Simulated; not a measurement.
# LuNi3: the cost of one run

Method: DFT, PBE, PAW with the program's default frozen-core files, scalar-relativistic.

## Step 1: The system as given

The structure is cubic, space group Pm-3m (No. 221). Conventional cell: a = 3.790 Å, b = 3.790 Å, c = 3.790 Å, α = 90.00°, β = 90.00°, γ = 90.00°. Lu (site symmetry m-3m) is surrounded by 12 Ni at 2.68 Å. Ni (site symmetry 4/mmm) has 4 Lu at 2.68 Å and 8 Ni at 2.68 Å as nearest neighbours.

As a file:

```cif
data_structure
_symmetry_space_group_name_H-M 'Pm-3m'
_symmetry_Int_Tables_number 221
_cell_length_a 3.7901
_cell_length_b 3.7901
_cell_length_c 3.7901
_cell_angle_alpha 90.000
_cell_angle_beta 90.000
_cell_angle_gamma 90.000
_cell_volume 54.45
loop_
_atom_site_label
_atom_site_type_symbol
_atom_site_symmetry_multiplicity
_atom_site_Wyckoff_symbol
_atom_site_fract_x
_atom_site_fract_y
_atom_site_fract_z
_atom_site_occupancy
Lu1 Lu 1 a 0.00000 0.00000 0.00000 1
Ni1 Ni 3 c 0.00000 0.50000 0.50000 1
```

The file gives the conventional cell by its symmetry; the runs use the cell typed in the input.

Atoms are numbered in the order of the input: Lu1, Ni2, Ni3, Ni4.

## Step 2: Free moments from the typed start, PAW

Contents of input.yaml:

```yaml
crystal:
  lattice:
    - [3.790145, 0.0, 0.0]
    - [0.0, 3.790145, 0.0]
    - [0.0, 0.0, 3.790145]
  atoms:
    - { symbol: Lu, position: [0.0, 0.0, 0.0] }
    - { symbol: Ni, position: [0.0, 0.5, 0.5], spin: 1.5 }
    - { symbol: Ni, position: [0.5, 0.0, 0.5], spin: 1.5 }
    - { symbol: Ni, position: [0.5, 0.5, 0.0], spin: 1.5 }
magnetization:
  spin_polarized: true
kpoints:
  mp_grid: { grid: [9, 9, 9] }
scf:
  occupations: { method: fermi_dirac, width: 0.05 }
hamiltonian:
  xc: pbe
  pseudopotentials: { kind: paw }
output:
  forces: true
  stress: true
  eigenvalues: true
  populations: true
```

Run with:

```console
$ dft run input.yaml --threads 2 --pin off --max-ram 6144MiB --backend cpu --events-out ev --progress --plain --runs-dir out
```

Q: Estimate wall time and peak memory on 2 threads of Intel Xeon at 2.50GHz (Skylake/Cascade Lake), shared host.

About 53 s, with a peak of 0.53 GiB.
